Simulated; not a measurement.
Theory: DFT PBE, scalar-relativistic, plane waves, PAW, and for the lanthanide a 4f-in-core norm-conserving potential. Settings: cutoff 690 eV, Γ-centred meshes spaced at most about 0.3 Å⁻¹, and about 0.25 Å⁻¹ or finer for metals (2π included), Gaussian smearing. No spin polarisation.

Temperature and zero-point effects are left out.

Compare these two cells of Ho2Te3, each relaxed at this level.

A. Space group P-4m2 (No. 115), tetragonal, a = 4.218 Å, c = 8.740 Å. Ho has 7 Te at 3.10–3.24 Å; Te on a site of symmetry 2mm is surrounded by 5 Ho at 3.13–3.24 Å; around Te on a site of symmetry -4m2 lie 4 Ho at 3.10 Å.

B. Space group R-3m (No. 166), trigonal, a = 4.363 Å, c = 33.019 Å. Ho is surrounded by 3 Te at 2.97 Å and 3 Te at 3.22 Å; Te on a site of symmetry -3m is surrounded by 6 Ho at 3.22 Å; Te on a site of symmetry 3m has 3 Ho at 2.97 Å.

Question: Which form is favoured at zero pressure, and by what margin per atom?

Answer: A is lower, by 15 meV/atom. A has space group P-4m2 (No. 115), 31.1 Å³/atom and no gap on its mesh; B has the tetradymite type, space group R-3m (No. 166), 36.3 Å³/atom and a gap of 1.08 eV. Counting Te atoms around Ho (those within 1.25 times the shortest such distance or 1.15 times the sum of covalent radii, 1.27 where that leaves under three), A has Ho 7 and B has Ho 6. Both come from invented guesses. The lowest form computed isn't among them: it has space group Fddd (No. 70), 34.8 Å³/atom, is reached from a Materials Project cell and lies 48 meV/atom below the best shown.

For metals, differences of a few meV/atom aren't resolved. No dispersion correction is applied, so the spacing and binding between layers, chains or molecules are poorly described (R-3m), and this can change margins and order among such cells. Spin–orbit coupling, which can matter for Te, is left out. Kohn–Sham gaps at this level usually fall short of measured ones. The missing spin–orbit coupling can work the other way here. Cells relaxed within their symmetry can be saddle points. Some structure types and database cells were kept out of the candidates from the start, so a known form may be missing.

The lanthanide is trivalent by construction, without f bands, f moments or other valences.
